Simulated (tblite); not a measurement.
# BAs at GFN1-xTB (tblite): moving one setting at a time

Which settings matter? One reference run, then one change at a time; some changes are unwise on purpose.

Method: GFN1-xTB (tblite), atoms fixed, no spin polarisation, in tblite 0.8.0.

**1. The structure to begin with**

It takes space group F-43m (No. 216, cubic). Conventional cell: a = 4.784 Å, b = 4.784 Å, c = 4.784 Å, α = 90.00°, β = 90.00°, γ = 90.00°. Around B (site symmetry -43m) lie 4 As at 2.07 Å. As (site symmetry -43m) is surrounded by 4 B at 2.07 Å.

Structure file:

```
CELL_PARAMETERS angstrom
0.00000 2.39187 2.39187
2.39187 0.00000 2.39187
2.39187 2.39187 0.00000
ATOMIC_POSITIONS crystal
B 0.00000 0.00000 0.00000
As 0.25000 0.25000 0.25000
```

**2. The reference run**

The input, run.py:

```python
import json
from ase import Atoms
from ase.build import make_supercell
from ase.units import Bohr, GPa, Hartree
from tblite.interface import Calculator

atoms = Atoms(['B', 'As'],
              cell=[[0.0, 2.3918699, 2.3918699], [2.3918699, 0.0, 2.3918699], [2.3918699, 2.3918699, 0.0]],
              scaled_positions=[[0.0, 0.0, 0.0], [0.25, 0.25, 0.25]],
              pbc=True)
cluster = make_supercell(atoms, [[-2, 2, 2], [-2, -2, 2], [2, -2, 2]])
calc = Calculator('GFN1-xTB', cluster.numbers, cluster.positions / Bohr, lattice=cluster.cell[:] / Bohr, periodic=cluster.pbc)
calc.set('temperature', 0.02 / Hartree)
calc.set('max-iter', 150)
res = calc.singlepoint()
levels = res.get('orbital-energies') * Hartree
nv = round(res.get('orbital-occupations').sum() / 2)
cells = len(cluster) // len(atoms)
out = {'energy_per_cell': res.get('energy') * Hartree / cells, 'homo': levels[nv - 1], 'lumo': levels[nv],
       'stress': (-res.get('virial') * Hartree / cluster.get_volume() / GPa).tolist(), 'charges': res.get('charges')[:len(atoms)].tolist(), 'electrons': 2 * nv / cells}
json.dump(out, open('results.json', 'w'))
for key, value in out.items():
    print(key, value)
```

Launch:

```
> python run.py
```

Output:

```text
------------------------------------------------------------
  cycle        total energy    energy error   density error
------------------------------------------------------------
      1     -120.4629084078  -1.2061322E+02   7.7323010E-01
      2     -119.0945250679   1.3683833E+00   5.0055113E-01
      3     -120.9155201948  -1.8209951E+00   4.3002562E-01
      4     -122.9486320609  -2.0331119E+00   4.8895330E-03
      5     -122.9488472700  -2.1520913E-04   4.4946662E-03
      6     -122.9488710679  -2.3797866E-05   9.2345774E-04
      7     -122.9489651994  -9.4131494E-05   1.0006222E-04
      8     -122.9489653232  -1.2381510E-07   7.9371172E-05
      9     -122.9489658787  -5.5554432E-07   5.9289410E-07
------------------------------------------------------------

 total:                                   4.074 sec
energy_per_cell -104.55036786945745
homo -7.759372844705087
lumo -6.419423006638266
stress [[-4.574450049210898, -4.106712381010177e-08, 4.106719149235351e-08], [-4.106712353731679e-08, -4.574450049210713, 4.106713613133152e-08], [4.1067192437501485e-08, 4.1067135803864965e-08, -4.574450049210629]]
charges [-0.11403882662068687, 0.11403882769129825]
electrons 8.0
```

Run time: 5.3 s. Hardware: 1 thread of Arm Neoverse N1, shared host; peak memory 0.12 GiB.

Gap 1.34 eV; pressure -4.6 GPa. The 64 atoms of the cluster fold only a few k-points onto the zone centre, so gap and energy may not be converged in the cluster's size.

**3. Change: method = IPEA1-xTB**

run.py: that of step 2 with these lines changed.

```diff
@@ -11,3 +11,3 @@
 cluster = make_supercell(atoms, [[-2, 2, 2], [-2, -2, 2], [2, -2, 2]])
-calc = Calculator('GFN1-xTB', cluster.numbers, cluster.positions / Bohr, lattice=cluster.cell[:] / Bohr, periodic=cluster.pbc)
+calc = Calculator('IPEA1-xTB', cluster.numbers, cluster.positions / Bohr, lattice=cluster.cell[:] / Bohr, periodic=cluster.pbc)
 calc.set('temperature', 0.02 / Hartree)
```

Launch:

```
> python run.py
```

Output:

```text
------------------------------------------------------------
  cycle        total energy    energy error   density error
------------------------------------------------------------
      1     -144.1194575671  -1.4454973E+02   6.4472606E-01
      2     -144.1172313054   2.2262617E-03   3.8954739E-01
      3     -143.2246309641   8.9260034E-01   1.5530026E-01
      4     -144.1747372177  -9.5010625E-01   9.8946399E-03
      5     -144.1760395692  -1.3023516E-03   3.7028845E-03
      6     -144.1762611419  -2.2157263E-04   4.8172065E-06
      7     -144.1762611420  -1.7172397E-10   2.6957795E-06
------------------------------------------------------------

 total:                                   4.955 sec
energy_per_cell -122.60112179644608
homo -11.453332757525173
lumo -10.973009281929398
stress [[-9.683404812681966, 2.1009062409796679e-13, -2.805473667793952e-13], [2.097733378330573e-13, -9.683404812680527, -2.37292728493193e-13], [-2.8053956325801065e-13, -2.380030716508341e-13, -9.683404812681317]]
charges [-0.10632685097384545, 0.10632685097412663]
electrons 8.0
```

Run time: 6.1 s. Hardware: 1 thread of Arm Neoverse N1, shared host; peak memory 0.12 GiB.

Totals of another method or basis aren't compared here.

**4. Change: accuracy = 0.01**

run.py: that of step 3 with these lines changed.

```diff
@@ -11,5 +11,6 @@
 cluster = make_supercell(atoms, [[-2, 2, 2], [-2, -2, 2], [2, -2, 2]])
-calc = Calculator('IPEA1-xTB', cluster.numbers, cluster.positions / Bohr, lattice=cluster.cell[:] / Bohr, periodic=cluster.pbc)
+calc = Calculator('GFN1-xTB', cluster.numbers, cluster.positions / Bohr, lattice=cluster.cell[:] / Bohr, periodic=cluster.pbc)
 calc.set('temperature', 0.02 / Hartree)
 calc.set('max-iter', 150)
+calc.set('accuracy', 0.01)
 res = calc.singlepoint()
```

Launch:

```
> python run.py
```

Output:

```text
------------------------------------------------------------
  cycle        total energy    energy error   density error
------------------------------------------------------------
      1     -120.4629084078  -1.2061322E+02   7.7323010E-01
      2     -119.0945250679   1.3683833E+00   5.0055113E-01
      3     -120.9155201948  -1.8209951E+00   4.3002562E-01
      4     -122.9486320609  -2.0331119E+00   4.8895330E-03
      5     -122.9488472700  -2.1520913E-04   4.4946662E-03
      6     -122.9488710679  -2.3797866E-05   9.2345774E-04
      7     -122.9489651994  -9.4131494E-05   1.0006222E-04
      8     -122.9489653232  -1.2381510E-07   7.9371172E-05
      9     -122.9489658787  -5.5554432E-07   5.9289410E-07
     10     -122.9489658787  -4.0500936E-12   3.1930592E-07
     11     -122.9489658787   2.1415758E-11   5.7018979E-07
     12     -122.9489658787  -2.6588509E-11   5.7991690E-08
------------------------------------------------------------

 total:                                   4.264 sec
energy_per_cell -104.55036786946526
homo -7.7593728507356925
lumo -6.419423532693653
stress [[-4.5744413452781, -4.10665015887329e-08, 4.10665188063574e-08], [-4.106650179955061e-08, -4.574441345278107, 4.106647969204364e-08], [4.106651878430851e-08, 4.10664793645772e-08, -4.574441345277772]]
charges [-0.11403820606338488, 0.11403783019184995]
electrons 8.0
```

Wall time 5.4 s (1 thread of Arm Neoverse N1, shared host); peak memory 0.12 GiB.

Against the reference run the gap moves by 0.00 eV and the energy by 0.0 meV/atom.

**5. Change: mixer-damping = 0.1**

run.py: that of step 4 with these lines changed.

```diff
@@ -14,3 +14,3 @@
 calc.set('max-iter', 150)
-calc.set('accuracy', 0.01)
+calc.set('mixer-damping', 0.1)
 res = calc.singlepoint()
```

Launch:

```
> python run.py
```

Output:

```text
------------------------------------------------------------
  cycle        total energy    energy error   density error
------------------------------------------------------------
      1     -120.4629084078  -1.2061322E+02   7.7323010E-01
      2     -122.4987610131  -2.0358526E+00   6.2026956E-01
      3     -122.7092447354  -2.1048372E-01   3.9527556E-01
      4     -122.9477100239  -2.3846529E-01   1.5300708E-02
      5     -122.9489644727  -1.2544487E-03   5.4570169E-04
      6     -122.9489647308  -2.5814670E-07   5.0682461E-04
      7     -122.9489658785  -1.1476499E-06   2.0251156E-06
      8     -122.9489658787  -2.6045655E-10   6.0496097E-07
------------------------------------------------------------

 total:                                   3.994 sec
energy_per_cell -104.55036786946054
homo -7.759372868448255
lumo -6.419423527030222
stress [[-4.574442118030334, -4.106694717900277e-08, 4.106692630576701e-08], [-4.106694573176162e-08, -4.574442118030508, 4.1066807178056405e-08], [4.1066925281972086e-08, 4.1066807265104135e-08, -4.574442118030333]]
charges [-0.11404008361812723, 0.11403779512943815]
electrons 8.0
```

Wall time 5.1 s (1 thread of Arm Neoverse N1, shared host); peak memory 0.12 GiB.

Against the reference run the gap moves by 0.00 eV and the energy by 0.0 meV/atom.

**6. Change: mixer-damping = 1.0**

run.py: that of step 5 with these lines changed.

```diff
@@ -14,3 +14,3 @@
 calc.set('max-iter', 150)
-calc.set('mixer-damping', 0.1)
+calc.set('mixer-damping', 1.0)
 res = calc.singlepoint()
```

Launch:

```
> python run.py
```

Output:

```text
------------------------------------------------------------
  cycle        total energy    energy error   density error
------------------------------------------------------------
      1     -120.4629084078  -1.2061322E+02   7.7323010E-01
      2     -85.43274798027   3.5030160E+01   1.2774472E+00
      3     -98.55807725078  -1.3125329E+01   9.8007329E-01
      4     -122.1778474591  -2.3619770E+01   1.7020771E-01
      5     -122.9107155585  -7.3286810E-01   4.0409976E-02
      6     -122.9397691870  -2.9053629E-02   1.5835619E-02
      7     -122.9264088998   1.3360287E-02   1.6896082E-02
      8     -122.9487994466  -2.2390547E-02   1.9088099E-03
      9     -122.9487587114   4.0735200E-05   1.8972743E-03
     10     -122.9489656840  -2.0697261E-04   6.5487813E-05
     11     -122.9489642628   1.4211856E-06   1.3552205E-04
     12     -122.9489655485  -1.2856569E-06   5.3517144E-05
     13     -122.9489658765  -3.2802156E-07   4.6978452E-06
------------------------------------------------------------

 total:                                   4.348 sec
energy_per_cell -104.55036786757482
homo -7.759372633618708
lumo -6.419421521698455
stress [[-4.574471065238144, -4.108825824739414e-08, 4.108828729946476e-08], [-4.108825794006864e-08, -4.574471065238417, 4.1088307197113314e-08], [4.108828658655598e-08, 4.1088307595046865e-08, -4.574471065238015]]
charges [-0.11403768134516601, 0.11403428159036999]
electrons 8.0
```

Run time: 5.5 s. Hardware: 1 thread of Arm Neoverse N1, shared host; peak memory 0.12 GiB.

Against the reference run the gap moves by 0.00 eV and the energy by 0.0 meV/atom.

**7. Change: cluster = 1x1x1**

run.py: that of step 6 with these lines changed.

```diff
@@ -10,3 +10,3 @@
               pbc=True)
-cluster = make_supercell(atoms, [[-2, 2, 2], [-2, -2, 2], [2, -2, 2]])
+cluster = make_supercell(atoms, [[-1, 1, 1], [-1, -1, 1], [1, -1, 1]])
 calc = Calculator('GFN1-xTB', cluster.numbers, cluster.positions / Bohr, lattice=cluster.cell[:] / Bohr, periodic=cluster.pbc)
@@ -14,3 +14,2 @@
 calc.set('max-iter', 150)
-calc.set('mixer-damping', 1.0)
 res = calc.singlepoint()
```

Launch:

```
> python run.py
```

Output:

```text
------------------------------------------------------------
  cycle        total energy    energy error   density error
------------------------------------------------------------
      1     -14.64542836611  -1.4664217E+01   9.2892751E-01
      2     -14.29249137421   3.5293699E-01   6.1629401E-01
      3     -14.65266674245  -3.6017537E-01   5.5814773E-01
      4     -15.03719870451  -3.8453196E-01   1.7488124E-02
      5     -15.03705901769   1.3968682E-04   1.8277355E-02
      6     -15.03723663727  -1.7761957E-04   4.2853109E-04
      7     -15.03723736530  -7.2803236E-07   2.8363027E-04
      8     -15.03723799721  -6.3190742E-07   2.7521838E-06
------------------------------------------------------------

 total:                                   0.435 sec
energy_per_cell -102.29602197057707
homo -7.797559868615087
lumo -6.49879788976506
stress [[11.0420572709043, -8.241203496135485e-08, 8.241239634265464e-08], [-8.241203499105248e-08, 11.042057270905156, 8.241191504751387e-08], [8.241239689336339e-08, 8.241191451323992e-08, 11.042057270904406]]
charges [-0.11596628471718073, 0.11596604453574538]
electrons 8.0
```

Wall time 1.6 s (1 thread of Arm Neoverse N1, shared host); peak memory 0.095 GiB.

Against the reference run the gap moves by -0.04 eV and the energy by +1127.2 meV/atom. One cell at the zone centre alone can't describe the crystal.

**8. Results**

| change | ends | gap (eV) | energy (meV/atom) | pressure (GPa) | time |
| --- | --- | --- | --- | --- | --- |
| none | converged | 1.34 | 0 | -4.6 | 5.3 s |
| method = IPEA1-xTB | converged | -0.86 | – | -5.1 | 6.1 s |
| accuracy = 0.01 | converged | 0.00 | 0.0 | 0.0 | 5.4 s |
| mixer-damping = 0.1 | converged | 0.00 | 0.0 | 0.0 | 5.1 s |
| mixer-damping = 1.0 | converged | 0.00 | 0.0 | 0.0 | 5.5 s |
| cluster = 1x1x1 | converged | -0.04 | +1127.2 | +15.6 | 1.6 s |

The first row holds values, the others changes from it. Keys are the program's: temperature in eV (tblite) or K (CP2K), cutoffs in Ry, CUTOFP in Å. Among the numerical settings, cluster = 1x1x1 moves the energy most (+1127.2 meV/atom). The changed runs test settings; they are no properties of the crystal.
